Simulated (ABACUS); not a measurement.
# Nb3Au (Pm-3n) in ABACUS: further runs, part 2 of 2

ABACUS 3.10.1. Earlier steps stand in the parts before.

## 4. Single point, PBE (cell strained by +0.06 along c)

The input, run_abacus.py:

```python
"""ABACUS run from a structure file: ASE reads it, the script writes STRU, KPT and INPUT."""
import re
import subprocess
import spglib
from ase import Atoms
from ase.io import read
from ase.units import Bohr

atoms = read("Nb3Au.cif")
cell, frac, numbers = spglib.standardize_cell((atoms.cell[:], atoms.get_scaled_positions(), atoms.numbers), to_primitive=True, symprec=1e-4)
atoms = Atoms(numbers=numbers, cell=cell, scaled_positions=frac, pbc=True)  # the primitive cell
atoms = atoms[(-atoms.numbers).argsort(kind="stable")]  # ABACUS lists atoms element by element
pseudo = {'Au': 'Au.upf', 'Nb': 'Nb.upf'}
orbital = {'Au': 'Au_confined-atom_7au_3s2p2d1f.orb', 'Nb': 'Nb_confined-atom_7au_3s2p2d1f.orb'}
magmoms = None
kmesh = [4, 4, 4]
params = {
    'suffix': 'Nb3Au',
    'calculation': 'scf',
    'basis_type': 'lcao',
    'pseudo_dir': './',
    'orbital_dir': './',
    'symmetry': 1,
    'dft_functional': 'pbe',
    'ecutwfc': 100,
    'pseudo_rcut': 7,
    'nspin': 1,
    'nbands': 70,
    'ks_solver': 'genelpa',
    'smearing_method': 'fd',
    'smearing_sigma': 0.00367493,
    'scf_thr': 1e-07,
    'scf_nmax': 100,
    'mixing_type': 'broyden',
    'mixing_beta': 0.7,
    'cal_force': 1,
    'cal_stress': 1,
    'out_mul': 1,
    'out_chg': 1,
    'out_pot': 2,
    'out_elf': 1,
}

symbols = atoms.get_chemical_symbols()
elements = list(dict.fromkeys(symbols))
lines = ["ATOMIC_SPECIES"] + [f"{e} {atoms.get_masses()[symbols.index(e)]:.4f} {pseudo[e]}" for e in elements]
if orbital:
    lines += ["", "NUMERICAL_ORBITAL"] + [orbital[e] for e in elements]
lines += ["", "LATTICE_CONSTANT", f"{1 / Bohr:.10f}", "", "LATTICE_VECTORS"]
lines += [" ".join(f"{x:.10f}" for x in v) for v in atoms.cell]
lines += ["", "ATOMIC_POSITIONS", "Direct"]
for e in elements:
    lines += ["", e, "0.0", str(symbols.count(e))]
    for i, p in enumerate(atoms.get_scaled_positions(wrap=False)):
        if symbols[i] == e:
            mag = "" if magmoms is None else " mag " + " ".join(str(x) for x in (magmoms[i] if isinstance(magmoms[i], list) else [magmoms[i]]))
            lines.append(" ".join(f"{x:.10f}" for x in p) + " 1 1 1" + mag)
open("STRU", "w").write("\n".join(lines) + "\n")
open("KPT", "w").write("K_POINTS\n0\nGamma\n%d %d %d 0 0 0\n" % tuple(kmesh))
open("INPUT", "w").write("INPUT_PARAMETERS\n" + "".join(f"{k:<20s}{v}\n" for k, v in params.items()))

done = subprocess.run(['mpirun', '-np', '4', 'abacus'])
if done.returncode:
    raise SystemExit(done.returncode)
log = open("OUT.Nb3Au/running_scf.log").read()
print("final energy (eV):", re.findall(r"FINAL_ETOT_IS (\S+)", log))
```

The input, Nb3Au.cif:

```cif
data_Nb3Au
_cell_length_a 5.21500000
_cell_length_b 5.21500000
_cell_length_c 5.52790000
_cell_angle_alpha 90.00000000
_cell_angle_beta 90.00000000
_cell_angle_gamma 90.00000000
_space_group_name_H-M_alt 'P4_2/mmc'
_space_group_name_Hall '-P 4c 2'
_space_group_IT_number 131
loop_
_space_group_symop_operation_xyz
'x,y,z'
'-x,-y,-z'
'-y,x,z+1/2'
'y,-x,-z+1/2'
'-x,-y,z'
'x,y,-z'
'y,-x,z+1/2'
'-y,x,-z+1/2'
'x,-y,-z'
'-x,y,z'
'-y,-x,-z+1/2'
'y,x,z+1/2'
'-x,y,-z'
'x,-y,z'
'y,x,-z+1/2'
'-y,-x,z+1/2'
loop_
_atom_site_label
_atom_site_type_symbol
_atom_site_symmetry_multiplicity
_atom_site_Wyckoff_symbol
_atom_site_fract_x
_atom_site_fract_y
_atom_site_fract_z
_atom_site_occupancy
Au1 Au 2 c 0.5000000000 0.0000000000 0.5000000000 1
Nb1 Nb 2 e 0.0000000000 0.0000000000 0.2500000000 1
Nb2 Nb 4 k 0.5000000000 0.7500000000 0.0000000000 1
```

Potentials or basis: PseudoDojo NC SR 0.4.1 PBE standard, DZP LCAO (the cutoffs set its grid).

The run is started by

```bash
OMP_NUM_THREADS=1 python run_abacus.py > log
```

running log:

```text
ABACUS v3.10.1

               Atomic-orbital Based Ab-initio Computation at UStc

 ------------------------------------------------------------------------------------

 READING GENERAL INFORMATION
                           global_out_dir = OUT.Nb3Au/
                           global_in_card = INPUT
                               pseudo_dir = ./
                              orbital_dir = ./
                                    DSIZE = 4
                                    GSIZE = 1

 READING UNITCELL INFORMATION
                                    ntype = 2
                  lattice constant (Bohr) = 1.88973
              lattice constant (Angstrom) = 1

 READING ATOM TYPE 1
                               atom label = Au
                      L=0, number of zeta = 3
                      L=1, number of zeta = 2
                      L=2, number of zeta = 2
                      L=3, number of zeta = 1
             number of atom for this type = 2

 READING ATOM TYPE 2
                               atom label = Nb
                      L=0, number of zeta = 3
                      L=1, number of zeta = 2
                      L=2, number of zeta = 2
                      L=3, number of zeta = 1
             number of atom for this type = 6

                        TOTAL ATOM NUMBER = 8
DIRECT COORDINATES
    atom                   x                   y                   z     mag                  vx                  vy                  vz
taud_Au1            0.5000000000        0.0000000000        0.5000000000  0.0000        0.0000000000        0.0000000000        0.0000000000
taud_Au2            0.0000000000        0.5000000000        0.0000000000  0.0000        0.0000000000        0.0000000000        0.0000000000
taud_Nb1            0.0000000000        0.0000000000        0.2500000000  0.0000        0.0000000000        0.0000000000        0.0000000000
taud_Nb2            0.0000000000        0.0000000000        0.7500000000  0.0000        0.0000000000        0.0000000000        0.0000000000
taud_Nb3            0.5000000000        0.7500000000        0.0000000000  0.0000        0.0000000000        0.0000000000        0.0000000000
taud_Nb4            0.5000000000        0.2500000000        0.0000000000  0.0000        0.0000000000        0.0000000000        0.0000000000
taud_Nb5            0.2500000000        0.5000000000        0.5000000000  0.0000        0.0000000000        0.0000000000        0.0000000000
taud_Nb6            0.7500000000        0.5000000000        0.5000000000  0.0000        0.0000000000        0.0000000000        0.0000000000

                          Volume (Bohr^3) = 1014.53
                             Volume (A^3) = 150.338

 Lattice vectors: (Cartesian coordinate: in unit of a_0)
               +5.215                  +0                  +0
                   +0              +5.215                  +0
                   +0                  +0             +5.5279
 Reciprocal vectors: (Cartesian coordinate: in unit of 2 pi/a_0)
            +0.191755                  -0                  +0
                   -0           +0.191755                  -0
                   +0                  -0           +0.180901
 The esolver type has been set to : ksdft_lcao

                PAO radial cut off (Bohr) = 7

 Read in pseudopotential file is Au.upf
                     pseudopotential type = NC
          exchange-correlation functional = PBE
                 nonlocal core correction = 1
                        valence electrons = 19
                                     lmax = 3
                           number of zeta = 4
                     number of projectors = 7
                           L of projector = 0
                           L of projector = 0
                           L of projector = 1
                           L of projector = 1
                           L of projector = 2
                           L of projector = 2
[... 166 lines left out ...]
        3            215           5021
        4            216           5024
 --------------- sum -------------------
        4            861          20087

 SET NONLOCAL PSEUDOPOTENTIAL PROJECTORS
 SET NONLOCAL PSEUDOPOTENTIAL PROJECTORS
 max number of nonlocal projetors among all species is 7

 -------------------------------------------
 SELF-CONSISTENT
 -------------------------------------------

 SETUP SEARCHING RADIUS FOR PROGRAM TO SEARCH ADJACENT ATOMS
                  longest orb rcut (Bohr) = 7
   longest nonlocal projector rcut (Bohr) = 1.62
                     search radius (Bohr) = 17.2
              searching radius is (Bohr)) = 17.2
         searching radius unit is (Bohr)) = 1.89
                         PeriodicBoundary = 1
                        Radius(unit:lat0) = 9.12
                                   glayer = [ 3, 3, 3 ]
                             glayer_minus = [ 2, 2, 2 ]

Find the coordinate range of the input atom(unit:lat0).
                                  min_tau = [ -10.4, -10.4, -11.1 ]
                                  max_tau = [ 14.3, 14.3, 15.2 ]
                                BoxNumber = [ 5, 5, 5 ]

 SETUP EXTENDED REAL SPACE GRID FOR GRID INTEGRATION
                          real space grid = [ 64, 64, 72 ]
                 big cell numbers in grid = [ 16, 16, 24 ]
             meshcell numbers in big cell = [ 4, 4, 3 ]
                        extended fft grid = [ 12, 12, 17 ]
                dimension of extened grid = [ 41, 41, 59 ]
                            UnitCellTotal = 27
              Atom number in sub-FFT-grid = 8
    Local orbitals number in sub-FFT-grid = 208
                                ParaV.nnr = 127764
                                 init_chg = atomic

 LCAO ALGORITHM --------------- ION=   1  ELEC=   1--------------------------------

 Density error is 0.0967902000809
----------------------------------------------------------
     Energy           Rydberg                 eV
----------------------------------------------------------
 E_KohnSham     -1339.7618807187     -18228.3955409706
 E_Harris       -1368.1750669453     -18614.9767719874
 E_Fermi        1.3751177210         18.7094364260
----------------------------------------------------------
[... 113 lines left out ...]
 Density error is 3.92256896048e-08
----------------------------------------------------------
     Energy           Rydberg                 eV
----------------------------------------------------------
 E_KohnSham     -1340.2338154205     -18234.8165419988
 E_KS(sigma->0) -1340.2304479804     -18234.7707256258
 E_Harris       -1340.2338205451     -18234.8166117228
 E_band         -73.0273055270       -993.5874647547
 E_one_elec     -319.3425121361      -4344.8777786847
 E_Hartree      219.4463053366       2985.7201576254
 E_xc           -260.3716039239      -3542.5374107645
 E_Ewald        -979.9592698169      -13333.0298774290
 E_entropy(-TS) -0.0067348802        -0.0916327461
 E_descf        0.0000000000         0.0000000000
 E_exx          0.0000000000         0.0000000000
 E_Fermi        1.3153126082         17.8957461222
----------------------------------------------------------

 charge density convergence is achieved
 final etot is -18234.816542 eV
 EFERMI = 17.895746122 eV
The vacuum level is 8.4187179572 eV

 STATE ENERGY(eV) AND OCCUPATIONS    NSPIN == 1
 1/18 kpoint (Cartesian) = 0.0000 0.0000 0.0000 (4268 pws)
       1       -88.7037      0.0312500
       2       -88.7037      0.0312500
       3       -39.9854      0.0312500
       4       -39.9854      0.0312500
       5       -39.9839      0.0312500
       6       -39.9839      0.0312500
[... 422 lines left out ...]
      69        20.1398    1.00752e-21
      70        20.5697    1.85765e-25

[... levels at 12 further k points ...]

 correction force for each atom along direction 1 is 3.12242e-14
 correction force for each atom along direction 2 is 2.14904e-14
 correction force for each atom along direction 3 is 1.91297e-14
------------------------------------------------------------------------------------------
 TOTAL-FORCE (eV/Angstrom)
------------------------------------------------------------------------------------------
                       Au1         0.0000000000         0.0000000000         0.0000000000
                       Au2         0.0000000000         0.0000000000         0.0000000000
                       Nb1         0.0000000000         0.0000000000         0.0000000000
                       Nb2         0.0000000000         0.0000000000         0.0000000000
                       Nb3         0.0000000000         0.2863641559         0.0000000000
                       Nb4         0.0000000000        -0.2863641559         0.0000000000
                       Nb5        -0.2863641559         0.0000000000         0.0000000000
                       Nb6         0.2863641559         0.0000000000         0.0000000000
------------------------------------------------------------------------------------------

----------------------------------------------------------------
 TOTAL-STRESS (KBAR)
----------------------------------------------------------------
       -28.9801381303         0.0000000000         0.0000000000
         0.0000000000       -28.9801381303         0.0000000000
         0.0000000000         0.0000000000      -155.6680844266
----------------------------------------------------------------
 TOTAL-PRESSURE: -71.209454 KBAR

 --------------------------------------------
 !FINAL_ETOT_IS -18234.8165419987890346 eV
 --------------------------------------------
```

Hardware: 4 MPI ranks of Intel Xeon 6975P-C (Granite Rapids), shared host.

What came out:

* Free energy: -18234.8165 eV
* Pressure: -7.1 GPa
* Largest force: 0.286 eV/Å
* Band gap on the k mesh: none (metal or under the smearing width)
* Mulliken charges: Au -0.20, -0.17; Nb +0.07, +0.03, +0.09 e

Forces in eV/Å, atoms in the order of the input:
```
Au   0.000  0.000  0.000
Au   0.000  0.000  0.000
Nb   0.000  0.000  0.000
Nb   0.000  0.000  0.000
Nb   0.000  0.286  0.000
Nb   0.000 -0.286  0.000
Nb  -0.286  0.000  0.000
Nb   0.286  0.000  0.000
```

Stress tensor (GPa, compression positive):
```
 -2.90   0.00   0.00
  0.00  -2.90   0.00
  0.00   0.00 -15.57
```

Levels at points of the mesh, in eV from the Fermi level:
| k point | band 56 | band 57 | band 58 | band 59 | band 60 | band 61 |
| --- | --- | --- | --- | --- | --- | --- |
| (0.00, 0.00, 0.00) | -0.97 | -0.97 | 0.04 | 0.04 | 0.10 | 0.10 |
| (0.50, 0.00, 0.00) | -0.43 | -0.37 | -0.36 | -0.36 | -0.16 | 0.22 |
| (0.50, 0.50, 0.00) | -0.62 | 0.02 | 0.02 | 0.73 | 0.73 | 0.84 |
| (0.00, 0.00, 0.50) | -0.48 | -0.45 | -0.45 | -0.35 | -0.35 | -0.03 |
| (0.50, 0.00, 0.50) | -0.58 | -0.11 | 0.01 | 0.58 | 0.67 | 0.97 |
| (0.50, 0.50, 0.50) | -1.03 | 0.44 | 0.44 | 0.47 | 0.47 | 0.66 |

Caveat: the atomic orbitals were generated for these runs and aren't a published set; Mulliken charges move with the basis; the basis of atomic orbitals isn't converged, which shifts pressures, moduli and gaps.

## 5. Overview

| cell | gap on the mesh (eV) | pressure (GPa) | largest force (eV/Å) |
| --- | --- | --- | --- |
| as given | none | 2.0 | - |
| cell strained by +0.03 along c | none | -3.1 | 0.14 |
| cell strained by +0.06 along c | none | -7.1 | 0.29 |

Alike in all rows: task single point; level PBE; potentials or basis PseudoDojo NC SR 0.4.1 PBE standard, DZP LCAO (the cutoffs set its grid); no spin polarisation; k mesh 4 × 4 × 4; cutoff (eV) 1361; smearing fermi-dirac 0.05 eV.

Caveats: the atomic orbitals were generated for these runs and aren't a published set; the basis of atomic orbitals isn't converged, which shifts pressures, moduli and gaps.

Absolute energies hang on the potentials; compare differences alone.
